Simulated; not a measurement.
# HgSe under changes of volume

One of the cells (28.067 Å³/atom); the others are scaled copies at fixed shape and fractional positions:

```
Hg Se
1.0
     0.00000    3.03900    3.03900
     3.03900    0.00000    3.03900
     3.03900    3.03900    0.00000
Hg Se
1 1
Cartesian
  0.0000 0.0000 0.0000
  4.5585 4.5585 4.5585
```

```yaml
Program: an electronic-structure code
Functional: r2SCAN
Potentials_or_basis: all-electron LAPW, scalar-relativistic
Cutoff: 278 eV (chosen from the basis error)
Basis_error_allowed: 0.001 eV/atom
k_mesh: 8 × 8 × 8
Occupations: fermi-dirac, width 0.05 eV
Spin: no spin polarisation
```

```tsv
volume (Å³/atom)	energy over the lowest point (meV/atom)	pressure (GPa)
26.383	66.43	7.5
26.944	?	?
27.505	25.39	4.3
28.067	12.76	2.9
28.628	4.62	1.7
29.189	0.52	0.6
29.751	0.00	-0.3
```

Q: What does the run at 26.944 Å³/atom give?

A: Energy over the lowest point 43.10 meV/atom; pressure 5.8 GPa.

Worked out: A Birch-Murnaghan fit of order 3 (a polynomial in V^(-2/3)) to the other rows has its minimum at 29.55 Å³/atom with B0 = V·E''(V) = 50 GPa and B' = 5.0. It gives 43.08 meV/atom at 26.944 Å³/atom, against the run's 43.10, and -dE/dV = 5.8 GPa, against 5.8.

Energies are extrapolated to zero smearing.

Run times: 7 timed runs behind this (r2SCAN single point; inputs of 2 atoms) took 33 to 35 s of wall time each (median 34 s), on one thread of Arm Neoverse V1. Launch command: `dft run input.yaml --threads 1 --pin off --max-ram 3072MiB --backend cpu --events-out ev --progress --plain --runs-dir out`. The hosts were shared with other jobs. The program was a development build.
